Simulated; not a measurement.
SrC2, 3 atoms in the cell. Symmetry: I4/mmm, No. 139, tetragonal system. The conventional cell has a = 4.114 Å, b = 4.114 Å, c = 6.766 Å, α = 90.00°, β = 90.00°, γ = 90.00°. Around Sr (site symmetry 4/mmm) lie 10 C at 2.79 to 2.97 Å. C (site symmetry 4mm) has 1 C at 1.19 Å as nearest neighbours. 

| Property | Result |
| --- | --- |
| Program | unnamed code |
| Task | band structure |
| Functional | PBEsol |
| Potentials or basis | all-electron PAW datasets made for the crystal |
| Cutoff | 820 eV (chosen from the basis error) |
| k mesh | 9 × 9 × 9 |
| Occupations | fermi-dirac, width 0.05 eV |
| Spin | no spin polarisation |

Potentials or basis: all-electron PAW datasets made for the crystal.

Run with:

```bash
$ dft run input.yaml --threads 2 --pin off --max-ram 8192MiB --backend cpu --events-out ev --progress --plain --runs-dir out
```

Hardware: 2 threads of Arm Neoverse V2, on a shared host.

**Question.** Estimate the wall time of this run.

**Answer.** Run time: 20 s on 2 threads of Arm Neoverse V2, on a shared host, peak memory 0.99 GiB. Counts: scf iterations 8, plane waves 3071, k points 75, bands 14.
